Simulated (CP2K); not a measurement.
# TlCl (Pm-3m) in CP2K: reference runs, part 3 of 3

CP2K 2026.2.

### Step 6. Single point, PBE, 28.74 Å³/atom (volume scaled by 1.02)

tlcl_eos.inp reads:

```
&GLOBAL
  PROJECT tlcl_eos
  RUN_TYPE ENERGY_FORCE
  PRINT_LEVEL LOW
&END GLOBAL
&FORCE_EVAL
  METHOD QS
  STRESS_TENSOR ANALYTICAL
  &DFT
    BASIS_SET_FILE_NAME BASIS_MOLOPT_UZH
    POTENTIAL_FILE_NAME POTENTIAL_UZH
    WFN_RESTART_FILE_NAME previous-RESTART.kp
    &MGRID
      CUTOFF 450
      REL_CUTOFF 60
      NGRIDS 5
    &END MGRID
    &QS
      METHOD GPW
      EPS_DEFAULT 1.0E-10
    &END QS
    &KPOINTS
      SCHEME MONKHORST-PACK 7 7 7
      GAMMA_CENTERED T
      SYMMETRY T
      SYMMETRY_BACKEND SPGLIB
    &END KPOINTS
    &SCF
      SCF_GUESS RESTART
      EPS_SCF 1.0E-6
      MAX_SCF 100
      ADDED_MOS 10
      CHOLESKY OFF
      EPS_EIGVAL 1.0E-7
      &DIAGONALIZATION ON
        ALGORITHM STANDARD
      &END DIAGONALIZATION
      &MIXING ON
        METHOD BROYDEN_MIXING
        ALPHA 0.4
        BETA 1.5
        NBUFFER 8
      &END MIXING
      &SMEAR ON
        METHOD FERMI_DIRAC
        ELECTRONIC_TEMPERATURE 580.23
      &END SMEAR
    &END SCF
    &XC
      &XC_FUNCTIONAL
        &GGA_X_PBE
        &END GGA_X_PBE
        &GGA_C_PBE
        &END GGA_C_PBE
      &END XC_FUNCTIONAL
    &END XC
    &PRINT
      &KPOINTS ON
      &END KPOINTS
      &MULLIKEN ON
        &EACH
          QS_SCF 0
          GEO_OPT 0
          CELL_OPT 0
          MD 0
        &END EACH
        ADD_LAST NUMERIC
      &END MULLIKEN
      &MO ON
        ENERGIES T
        OCCUPATION_NUMBERS T
        &EACH
          QS_SCF 0
          GEO_OPT 0
          CELL_OPT 0
          MD 0
        &END EACH
        ADD_LAST NUMERIC
      &END MO
    &END PRINT
  &END DFT
  &SUBSYS
    &CELL
      ABC 3.8593914685 3.8593914685 3.8593914685
      ALPHA_BETA_GAMMA 90.0000000000 90.0000000000 90.0000000000
      PERIODIC XYZ
    &END CELL
    &COORD
      SCALED
      Tl  0.0000000000 0.0000000000 0.0000000000
      Cl  0.5000000000 0.5000000000 0.5000000000
    &END COORD
    &KIND Tl
      BASIS_SET TZVP-MOLOPT-PBE-GTH-q13
      POTENTIAL GTH-PBE-q13
    &END KIND
    &KIND Cl
      BASIS_SET TZVP-MOLOPT-PBE-GTH-q7
      POTENTIAL GTH-PBE-q7
    &END KIND
    &PRINT
      &ATOMIC_COORDINATES ON
      &END ATOMIC_COORDINATES
      &CELL ON
      &END CELL
      &SYMMETRY ON
      &END SYMMETRY
    &END PRINT
  &END SUBSYS
  &PRINT
    &FORCES ON
    &END FORCES
    &STRESS_TENSOR ON
    &END STRESS_TENSOR
  &END PRINT
&END FORCE_EVAL
```

Potentials or basis: POTENTIAL_UZH Tl GTH-PBE-q13, Cl GTH-PBE-q7; TZVP-MOLOPT-PBE-GTH basis.

Run with:

```sh
> OMP_NUM_THREADS=1 cp2k.psmp -i tlcl_eos.inp -o tlcl_eos.out
```

tlcl_eos.out:

```text

 CP2K| version string:                                       CP2K version 2026.2
 CP2K| Input file name                                              tlcl_eos.inp

 GLOBAL| Force Environment number                                              1
 GLOBAL| Basis set file name                                    BASIS_MOLOPT_UZH
 GLOBAL| Potential file name                                       POTENTIAL_UZH
 GLOBAL| MM Potential file name                                     MM_POTENTIAL
 GLOBAL| Coordinate file name                                      __STD_INPUT__
 GLOBAL| Method name                                                        CP2K
 GLOBAL| Project name                                                   tlcl_eos
 GLOBAL| Run type                                                   ENERGY_FORCE
 GLOBAL| FFT library                                                       FFTW3
[... 8 lines left out ...]
 GLOBAL| CPU model name                                                  UNKNOWN

 CELL| Volume [angstrom^3]:                                            57.485260
 CELL| Vector a [angstrom]:       3.859     0.000     0.000   |a| =     3.859391
 CELL| Vector b [angstrom]:       0.000     3.859     0.000   |b| =     3.859391
 CELL| Vector c [angstrom]:       0.000     0.000     3.859   |c| =     3.859391
 CELL| Angle (b,c), alpha [degree]:                                    90.000000
 CELL| Angle (a,c), beta  [degree]:                                    90.000000
 CELL| Angle (a,b), gamma [degree]:                                    90.000000
 CELL| Numerically orthorhombic:                                             YES
 CELL| Periodicity                                                           XYZ

 CELL_REF| Volume [angstrom^3]:                                        57.485260
 CELL_REF| Vector a [angstrom     3.859     0.000     0.000   |a| =     3.859391
 CELL_REF| Vector b [angstrom     0.000     3.859     0.000   |b| =     3.859391
 CELL_REF| Vector c [angstrom     0.000     0.000     3.859   |c| =     3.859391
 CELL_REF| Angle (b,c), alpha [degree]:                                90.000000
 CELL_REF| Angle (a,c), beta  [degree]:                                90.000000
 CELL_REF| Angle (a,b), gamma [degree]:                                90.000000
 CELL_REF| Numerically orthorhombic:                                         YES
 CELL_REF| Periodicity                                                       XYZ

[... 9 lines left out ...]

  Total number of            - Atomic kinds:                                   2
                             - Atoms:                                          2
                             - Shell sets:                                     2
                             - Shells:                                        17
                             - Primitive Cartesian functions:                 10
                             - Cartesian basis functions:                     58
                             - Spherical basis functions:                     51

  Maximum angular momentum of- Orbital basis functions:                        3
                             - Local part of the GTH pseudopotential:          0
                             - Non-local part of the GTH pseudopotential:      4

 MODULE QUICKSTEP: ATOMIC COORDINATES IN ANGSTROM

   Atom Kind Element         X             Y             Z       Z(eff)     Mass
      1    1 Tl   81      0.000000      0.000000      0.000000  13.0000 204.3833
      2    2 Cl   17      1.929696      1.929696      1.929696   7.0000  35.4530

 Crystal Symmetry Information
       International Symbol:                                               Pm-3m
       Point Group Symbol:                                                  m-3m
       Schoenflies Symbol:                                                  Oh^1
       Number of Symmetry Operations:                                         48

 SCF PARAMETERS         Density guess:                                   RESTART
                        --------------------------------------------------------
                        max_scf:                                             100
[... 7 lines left out ...]
                        --------------------------------------------------------
                        level_shift [a.u.]:                             0.000000
                        added MOs                                        10    0
[... 27 lines left out ...]
 BRILLOUIN|     4           0.03499       -0.42857       -0.42857        0.00000
 BRILLOUIN|     5           0.06997       -0.42857       -0.28571       -0.28571
 BRILLOUIN|     6           0.13994       -0.42857       -0.28571       -0.14286
[... 12 lines left out ...]
 BRILLOUIN|    19           0.01749       -0.14286        0.00000        0.00000
 BRILLOUIN|    20           0.00292        0.00000        0.00000        0.00000
 *******************************************************************************

 Extrapolation method: initial_guess

 Number of electrons:                                                         20
 Number of occupied orbitals:                                                 10
 Number of molecular orbitals:                                                20

 Number of orbital functions:                                                 51
 Number of independent orbital functions:                                     51

 SCF WAVEFUNCTION OPTIMIZATION

  Step     Update method      Convergence         Total energy    Change
  ------------------------------------------------------------------------------
     1 NoMix/Diag. 0.40E+00     0.01136236       -64.9500288633 -6.50E+01
     2 Broy./Diag. 0.40E+00     0.00067092       -64.9599275506 -9.90E-03
     3 Broy./Diag. 0.40E+00     0.00119595       -64.9554813930  4.45E-03
     4 Broy./Diag. 0.40E+00     0.00084013       -64.9528278455  2.65E-03
     5 Broy./Diag. 0.40E+00     0.00012490       -64.9528444360 -1.66E-05
     6 Broy./Diag. 0.40E+00     0.00005625       -64.9526993930  1.45E-04
     7 Broy./Diag. 0.40E+00     0.00001022       -64.9525801060  1.19E-04
     8 Broy./Diag. 0.40E+00     0.00001155       -64.9525701493  9.96E-06
     9 Broy./Diag. 0.40E+00     0.00000398       -64.9525728932 -2.74E-06
    10 Broy./Diag. 0.40E+00     0.00000045       -64.9525768692 -3.98E-06

  *** SCF run converged in    10 steps ***

  Electronic density on regular grids:        -20.0000001599       -0.0000001599
  Core density on regular grids:               19.9999999979       -0.0000000021
  Total charge density on r-space grids:       -0.0000001620
  Total charge density g-space grids:          -0.0000001620

  Overlap energy of the core charge distribution:               0.00000000000000
  Self energy of the core charge distribution:               -120.38242157025044
  Core Hamiltonian energy:                                     33.26491100494059
  Hartree energy:                                              31.71516173323336
  Exchange-correlation energy:                                 -9.55022803708822
  Electronic entropic energy:                                  -0.00000000000061
  Fermi energy:                                                 0.14124214596580

  Total energy:                                               -64.95257686916533
  Total energy (extrapolated to T->0):                        -64.95257686916503

 MO| EIGENVALUES AND OCCUPATION NUMBERS FOR K POINT 1
 MO|
 MO|  Index      Eigenvalue [a.u.]        Eigenvalue [eV]             Occupation
 MO|      1              -0.377503             -10.272372               2.000000
 MO|      2              -0.253320              -6.893185               2.000000
 MO|      3              -0.253320              -6.893185               2.000000
 MO|      4              -0.252480              -6.870342               2.000000
 MO|      5              -0.245457              -6.679231               2.000000
 MO|      6              -0.245457              -6.679231               2.000000
[... 357 lines left out ...]
 MO|     19               0.690874              18.799634               0.000000
 MO|     20               0.746902              20.324238               0.000000
 MO| Sum:                                                              20.000000
 MO| E(Fermi):            0.141242 a.u.          3.843394 eV

 [... the levels of further k-points ...]

 !-----------------------------------------------------------------------------!
                     Mulliken Population Analysis

 #  Atom  Element  Kind  Atomic population                           Net charge
       1     Tl       1         12.507876                              0.492124
       2     Cl       2          7.492124                             -0.492124
 # Total charge                             20.000000                  0.000000

 !-----------------------------------------------------------------------------!

 ENERGY| Total FORCE_EVAL ( QS ) energy [hartree]            -64.952577027203759

 FORCES| Atomic forces [hartree/bohr]
 FORCES|   Atom     x               y               z               |f|
 FORCES|      1  1.33417057E-09  1.33404189E-09  1.33405599E-09   2.31071077E-09
 FORCES|      2  3.40193211E-12  3.53138396E-12  3.51672066E-12   6.03416431E-12
 FORCES| Sum     1.33757250E-09  1.33757328E-09  1.33757271E-09
 FORCES| Total atomic force                                       2.31674410E-09

 STRESS| Analytical stress tensor [bar]
 STRESS|                        x                   y                   z
 STRESS|      x        9.12783594921E+03   5.58825254124E-04   5.58734597864E-04
 STRESS|      y        5.58825254124E-04   9.12783594922E+03   5.58698555641E-04
 STRESS|      z        5.58734597864E-04   5.58698555641E-04   9.12783594922E+03
 STRESS| 1/3 Trace                                             9.12783594922E+03
 STRESS| Determinant                                           7.60507459566E+11

 STRESS| Eigenvectors and eigenvalues of the analytical stress tensor [bar]
 STRESS|                        1                   2                   3
 STRESS| Eigenvalues   9.12783539039E+03   9.12783539054E+03   9.12783706672E+03
 STRESS|      x           0.707110190100     -0.408198407782      0.577381363521
 STRESS|      y          -0.707103370313     -0.408262880705      0.577344129553
 STRESS|      z          -0.000052424311      0.816514225303      0.577325313085
```

Results:

```
Free energy            : -1767.4495 eV
Pressure               : 0.9 GPa
Band gap on the k mesh : 2.53 eV, direct
Mulliken charges       : Tl +0.49; Cl -0.49 e
```

Caveat: Mulliken charges move with the basis; spin-orbit coupling is left out, which as a rule narrows the gap of such compounds by several tenths of an eV; an odd mesh through Γ misses points on the zone boundary, where band edges often lie; the basis of atomic orbitals isn't converged, which shifts pressures, moduli and gaps.

### Step 7. Single point, PBE, 27.05 Å³/atom (volume scaled by 0.96)

Edit tlcl_eos.inp of step 6 so:

```diff
@@ -83,3 +83,3 @@
     &CELL
-      ABC 3.8593914685 3.8593914685 3.8593914685
+      ABC 3.7821828372 3.7821828372 3.7821828372
       ALPHA_BETA_GAMMA 90.0000000000 90.0000000000 90.0000000000
```

Run with:

```sh
> OMP_NUM_THREADS=1 cp2k.psmp -i tlcl_eos.inp -o tlcl_eos.out
```

Results (log left out):

| Quantity | Value |
| --- | --- |
| Free energy | -1767.4117 eV |
| Pressure | 2.8 GPa |
| Band gap on the k mesh | 2.45 eV, direct |
| Mulliken charges | Tl +0.47; Cl -0.47 e |

Caveat: Mulliken charges move with the basis; spin-orbit coupling is left out, which as a rule narrows the gap of such compounds by several tenths of an eV; an odd mesh through Γ misses points on the zone boundary, where band edges often lie; the basis of atomic orbitals isn't converged, which shifts pressures, moduli and gaps.

### Step 8. Single point, PBE, 29.31 Å³/atom (volume scaled by 1.04)

Edit tlcl_eos.inp of step 7 so:

```diff
@@ -83,3 +83,3 @@
     &CELL
-      ABC 3.7821828372 3.7821828372 3.7821828372
+      ABC 3.8844531542 3.8844531542 3.8844531542
       ALPHA_BETA_GAMMA 90.0000000000 90.0000000000 90.0000000000
```

Run with:

```sh
> OMP_NUM_THREADS=1 cp2k.psmp -i tlcl_eos.inp -o tlcl_eos.out
```

The run converged. Its results:

```
Free energy            : -1767.4542 eV
Pressure               : 0.4 GPa
Band gap on the k mesh : 2.55 eV, direct
Mulliken charges       : Tl +0.50; Cl -0.50 e
```

Caveat: Mulliken charges move with the basis; spin-orbit coupling is left out, which as a rule narrows the gap of such compounds by several tenths of an eV; an odd mesh through Γ misses points on the zone boundary, where band edges often lie; the basis of atomic orbitals isn't converged, which shifts pressures, moduli and gaps.

### Step 9. Single point, PBE, 26.49 Å³/atom (volume scaled by 0.94)

Edit tlcl_eos.inp of step 8 so:

```diff
@@ -83,3 +83,3 @@
     &CELL
-      ABC 3.8844531542 3.8844531542 3.8844531542
+      ABC 3.7557331408 3.7557331408 3.7557331408
       ALPHA_BETA_GAMMA 90.0000000000 90.0000000000 90.0000000000
```

Potentials or basis: POTENTIAL_UZH Tl GTH-PBE-q13, Cl GTH-PBE-q7; TZVP-MOLOPT-PBE-GTH basis.

Run with:

```sh
> OMP_NUM_THREADS=1 cp2k.psmp -i tlcl_eos.inp -o tlcl_eos.out
```

It converged, with:

```
Free energy            : -1767.3894 eV
Pressure               : 3.6 GPa
Band gap on the k mesh : 2.42 eV, direct
Mulliken charges       : Tl +0.46; Cl -0.46 e
```

Caveat: Mulliken charges move with the basis; spin-orbit coupling is left out, which as a rule narrows the gap of such compounds by several tenths of an eV; an odd mesh through Γ misses points on the zone boundary, where band edges often lie; the basis of atomic orbitals isn't converged, which shifts pressures, moduli and gaps.

### Step 10. Single point, PBE, 29.87 Å³/atom (volume scaled by 1.06)

Edit tlcl_eos.inp of step 9 so:

```diff
@@ -83,3 +83,3 @@
     &CELL
-      ABC 3.7557331408 3.7557331408 3.7557331408
+      ABC 3.9091955612 3.9091955612 3.9091955612
       ALPHA_BETA_GAMMA 90.0000000000 90.0000000000 90.0000000000
```

Run with:

```sh
> OMP_NUM_THREADS=1 cp2k.psmp -i tlcl_eos.inp -o tlcl_eos.out
```

Results (log left out):

```
Free energy            : -1767.4555 eV
Pressure               : 0.0 GPa
Band gap on the k mesh : 2.58 eV, direct
Mulliken charges       : Tl +0.51; Cl -0.51 e
```

Caveat: Mulliken charges move with the basis; spin-orbit coupling is left out, which as a rule narrows the gap of such compounds by several tenths of an eV; an odd mesh through Γ misses points on the zone boundary, where band edges often lie; the basis of atomic orbitals isn't converged, which shifts pressures, moduli and gaps.

### Step 11. Equation of state, PBE

This step only gathers the single runs of the series.

Results:

```yaml
Equilibrium_volume: "29.85 Å³/atom (rough: see the caveat)"
Bulk_modulus: 22 GPa (rough)
```

Energy against volume, from the lowest point:
| volume (Å³/atom) | energy (meV/atom) |
| --- | --- |
| 26.488 | 33.05 |
| 27.052 | 21.93 |
| 27.615 | 13.40 |
| 28.179 | 7.18 |
| 28.743 | 3.02 |
| 29.306 | 0.69 |
| 29.870 | 0.00 |

Caveat: the minimum lies near or beyond the end of the volumes run; the basis of atomic orbitals isn't converged, which shifts pressures, moduli and gaps.

### Step 12. Summary

```csv
task,cell,NGRIDS,gap on the mesh (eV),pressure (GPa)
single point,as given,5,2.50,1.5
single point,"atoms moved at random, drawn with an rms of 0.05 Å",4,2.50,1.5
equation of state,as given,5,-,-
```

Alike in all rows: level PBE; potentials or basis POTENTIAL_UZH Tl GTH-PBE-q13, Cl GTH-PBE-q7; TZVP-MOLOPT-PBE-GTH basis; no spin polarisation; k mesh 7 × 7 × 7; smearing fermi-dirac 0.05 eV.

Caveats: the basis of atomic orbitals isn't converged, which shifts pressures, moduli and gaps; spin-orbit coupling is left out, which as a rule narrows the gap of such compounds by several tenths of an eV (some runs); an odd mesh through Γ misses points on the zone boundary, where band edges often lie (some runs); the minimum lies near or beyond the end of the volumes run (some runs).

Absolute energies hang on the potentials; compare differences alone.
